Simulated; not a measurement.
# SnClF: a vibration from a frozen displacement

Method: DFT PBEsol, scalar-relativistic, plane waves, PAW. Settings: plane waves to 420 eV, k-mesh 8×8×4 (Γ-centred), Gaussian smearing 0.05 eV. No spin polarisation. Energies are free energies at this smearing, counted from the undisturbed cell; pressure is positive in compression.

Zero of the scan (relaxed at this level; it needn't be the usual structure):

```
CELL_PARAMETERS angstrom
3.97126 0.00000 0.00000
0.00000 3.97126 0.00000
0.00000 0.00000 7.24200
ATOMIC_POSITIONS crystal
Sn 0.00000 0.50000 0.79594
Sn 0.50000 0.00000 0.20406
Cl 0.50000 0.00000 0.65124
Cl 0.00000 0.50000 0.34876
F 0.50000 0.50000 0.00000
F 0.00000 0.00000 0.00000
```

Atom 1 (Sn) is moved by x along the Cartesian unit vector (-0.802, 0.000, 0.597); the cell and all other atoms stay fixed. The cell's volume is 114.21 Å³; the moved atoms weigh 118.710 u together and the others 227.607 u.

| x (Å) | ΔE (meV/cell) | total force on the moved atoms along the move (eV/Å) | pressure (GPa) |
| --- | --- | --- | --- |
| -0.3000 | 77.89 | 0.5556 | -0.3589 |
| -0.1800 | 27.10 | 0.3036 | -0.4117 |
| -0.0600 | 3.03 | 0.1011 | -0.2101 |
| 0.0000 | 0.00 | -0.0015 | -0.0113 |
| 0.1200 | 14.71 | -0.2614 | 0.5949 |
| 0.2400 | 69.50 | -0.6927 | 1.5178 |
| 0.3000 | 120.53 | -1.0252 | 2.1237 |

Question: What frequency belongs to this motion?

Answer: The force constant is k = −dF/dx = 1.862 eV/Å², from the parabola through x = -0.0600, 0 and 0.1200. In every cell the moved atoms swing against the rest, so the mass is μ = m₁m₂/(m₁ + m₂) = 78.019 u, and ν̃ = 521.5 cm⁻¹ × √(|k|/μ) = 81 cm⁻¹. Steps this long are already anharmonic: the energies of the same points give k = 1.923 eV/Å², so the harmonic k is uncertain by that gap or more. The pattern needn't be a normal mode: ν̃² is then a weighted mean of the squared nonzero frequencies at the zone centre of this cell, taken without macroscopic field, so it lies between the lowest and the highest of them.

Question: How far does the harmonic law reach?

Answer: At x = -0.300 Å, kx²/2 = 83.78 meV against the computed 77.89 meV (-7.0 %): the well is still close to harmonic there.

Cost: 7 runs of about 5.6 core-minutes in all, on Intel Xeon Processor @ 2.50GHz (Skylake/Cascade Lake) (shared hosts).